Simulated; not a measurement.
# CaPd as a strained film

Method: DFT PBE, scalar-relativistic, plane waves, PAW. Settings: 420 eV cutoff, 12×12×12 k-mesh, Gaussian smearing of 0.10 eV, no spin polarisation.

Starting point, cell and atoms relaxed:

```
Ca Pd
1.0
     3.53766    0.00000    0.00000
     0.00000    3.53766    0.00000
     0.00000    0.00000    3.53766
Ca Pd
1 1
Direct
  0.00000 0.00000 0.00000
  0.50000 0.50000 0.50000
```

The a-b plane is strained alike in both directions, as on a substrate, while c and the atoms relax within the symmetry that the strain leaves. Stress is positive in compression; energies are free energies at the smearing used, per atom. In a metal the modulus and the response of c depend on the k mesh and the smearing, and in simple metals such as Al they can be off by tens of per cent.

| strain (%) | c (Å) | σ in plane (GPa) | ΔE (meV/atom) |
| --- | --- | --- | --- |
| -4.5 | 3.7211 | 3.58 | 24.37 |
| -3.0 | 3.6447 | 2.70 | 11.34 |
| -1.5 | 3.5869 | 1.37 | 2.71 |
| +0.0 | 3.5377 | -0.02 | 0.00 |
| +1.5 | 3.4874 | -1.32 | 2.71 |
| +3.0 | 3.4200 | -2.20 | 10.48 |
| +4.5 | 3.3281 | -2.57 | 19.40 |

Problem. Get the biaxial modulus twice, from the stresses and from the energies of the innermost pair.

Solution. From stress: M = −Δσ/Δε = (1.37 − (-1.32)) / 0.030 = 89 GPa. Two in-plane directions each store σε/2, so the energy density is Mε²: M = (mean ΔE)/(V ε²) = 2.71 meV / (22.137 Å³ × 0.015²) × 0.16022 GPa Å³/meV = 87 GPa. The two differ by 3 %: energies of a few meV carry noise.

Problem. How well does Mε², with M from the stresses, predict the outermost points?

Solution. 25.0 meV predicted against 24.4 computed at -4.5 %; 25.0 meV predicted against 19.4 computed at +4.5 %. The departures hold terms beyond second order and the noise of the energies.

Problem. How does c respond, and up to what thickness can a film with 1 % or 2 % misfit stay coherent on a thick substrate?

Solution. c answers with ε_c = −0.94 ε. In an isotropic solid that ratio is 2ν/(1 − ν), so ν = r/(2 + r) = 0.32. A film of thickness h stores Mε²h per area, 8.9 mJ/m² per nm at 1 %. The Matthews–Blakeslee balance for pure edge misfit dislocations, h = b/(8πf(1 + ν)) × (ln(h/b) + 1), with b taken as the in-plane vector a = 3.54 Å, solved by iteration, gives 3.5 nm at f = 1 % and 1.2 nm at 2 %. This is an isotropic estimate in which the moduli cancel; the real Burgers vector, glide system, anisotropy and slow kinetics can shift it by a factor of a few, mostly upward.

Wall times with 2 atoms in the input, where recorded: PBE single point, 3.4 s; PBE cell relaxation (6 runs), 13 to 29 s each. They ran on one thread (processor not recorded). Each time covers all that its run computed. The program was a development build.
